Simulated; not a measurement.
# TlCrS2: a single-point run

Wanted: a converged single-point run for TlCrS2, and a check of what comes out. The structure is shown as the input types it.

Method: Kohn-Sham DFT, with the functional, basis and potentials that each input names (as first typed).

1 further run of the same task is left out (it didn't finish).

### 1 The system as given

It takes space group R3m (No. 160, trigonal). Conventional cell: a = 3.538 Å, b = 3.538 Å, c = 21.920 Å, α = 90.00°, β = 90.00°, γ = 120.00°. Cr (site symmetry 3m) is surrounded by 6 S at 2.39 Å. Around Tl (site symmetry 3m) lie 6 S at 3.16 Å and 6 Tl at 3.54 Å. S (site symmetry 3m) is surrounded by 3 Cr at 2.39 Å and 3 Tl at 3.16 Å.

Structure file:

```cif
data_structure
_symmetry_space_group_name_H-M 'R3m:H'
_symmetry_Int_Tables_number 160
_cell_length_a 3.5380
_cell_length_b 3.5380
_cell_length_c 21.9200
_cell_angle_alpha 90.000
_cell_angle_beta 90.000
_cell_angle_gamma 120.000
_cell_volume 237.62
loop_
_atom_site_label
_atom_site_type_symbol
_atom_site_symmetry_multiplicity
_atom_site_Wyckoff_symbol
_atom_site_fract_x
_atom_site_fract_y
_atom_site_fract_z
_atom_site_occupancy
Cr1 Cr 3 a 0.00000 0.00000 0.00000 1
Tl1 Tl 3 a 0.66667 0.33333 0.16663 1
S1 S 3 a 0.33333 0.66667 0.27667 1
S2 S 3 a 0.33333 0.66667 0.05667 1
```

### 2 Input and run

Contents of input.yaml:

```yaml
crystal:
  lattice:
    - [1.769, 1.0213326262, 7.3066666667]
    - [-1.769, 1.0213326262, 7.3066666667]
    - [0.0, -2.0426652524, 7.3066666667]
  atoms:
    - { symbol: Cr, position: [0.0, 0.0, 0.0], spin: 3.0 }
    - { symbol: Tl, position: [0.1667, 0.1667, 0.1667] }
    - { symbol: S, position: [0.39, 0.39, 0.39] }
    - { symbol: S, position: [0.61, 0.61, 0.61] }
magnetization:
  spin_polarized: true
kpoints:
  mp_grid: { grid: [11, 11, 11] }
scf:
  occupations: { method: fermi_dirac, width: 0.05 }
  max_iter: 50
hamiltonian:
  xc: pbe
  pseudopotentials: { kind: paw }
  hubbard: { sites: [{ species: Cr, l: d, u_eff: 20.0 }] }
output:
  forces: true
  stress: true
  eigenvalues: true
  populations: true
```

On the command line:

```console
dft run input.yaml --threads 2 --pin off --max-ram 6144MiB --backend cpu --events-out ev --progress --plain --runs-dir out
```

**Question.** How will this run end, and is anything wrong with its input?

The program finished normally, with warnings (filled band counts differ across k points). It gives a pressure of 20 GPa and a largest force of 2.9 eV/Å, which is large; a structure far from rest gives such values too, whatever the setting.

Look at the input: hamiltonian.hubbard.sites is [{species: Cr, l: d, u_eff: 20.0}]. The U is far outside the few eV that correlated shells need; it reshapes the shell's occupations.

Run again and compare: delete hamiltonian.hubbard.sites.

Timing: of two timed runs behind this (inputs of 4 atoms), the shorter took 47 s of wall time and the longer 63 s, on 2 threads of Arm Neoverse V1. The hosts were shared, so the times are rough. The program was a development build.
